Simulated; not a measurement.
Notes on LiHS

```
CELL_PARAMETERS angstrom
-6.11380 0.00000 0.00000
0.00000 -2.78955 2.73810
0.00000 2.78955 2.73810
ATOMIC_POSITIONS crystal
Li 0.50000 0.50166 0.50166
Li 0.00000 0.50166 0.50166
S 0.25000 0.47534 0.99876
S 0.75000 0.99876 0.47534
H 0.75000 0.98349 0.13309
H 0.25000 0.13309 0.98349
```

Level: r2SCAN, no spin polarisation; 500 eV; 4×7×7 Γ-centred mesh; fermi-dirac occupations (width 0.1 eV); the program, fixed geometry.

Is the cell too large or too small?

The pressure is 0.5 GPa (compression positive), so with the atoms held at these fractions the cell is close to zero pressure.

What is the band gap?

The gap is 4.00 eV, direct at the points sampled.

Where is the largest force?

The largest is on H5 (and as large on other atoms): 0.16 eV/Å, components (0.00, -0.12, -0.11). It makes 177° with the line to a nearest neighbour, S4 at 1.34 Å, pointing away from it.

Which orbitals make up the band edges?

Within 0.7 eV of the edges, the states project mainly on S p (97 %) below the gap and on H s (41 %), S p (26 %) and S s (15 %) above it.

How is the charge shared?

Bader charges in e: Li +0.89, H -0.05, S -0.83. In the mean Li gives up most and S takes most.

What is the formation energy?

-0.87 eV an atom against the elements' usual phases (free molecules for gases, crystals otherwise, with no correction for O₂ or N₂), so it is bound against them; other compounds may still compete. Relaxing would lower it.

Origin: a database entry at a rescaled volume.

The run behind this (6 atoms in its input) took 99 s of wall time on one thread (processor not recorded). The program was a development build.
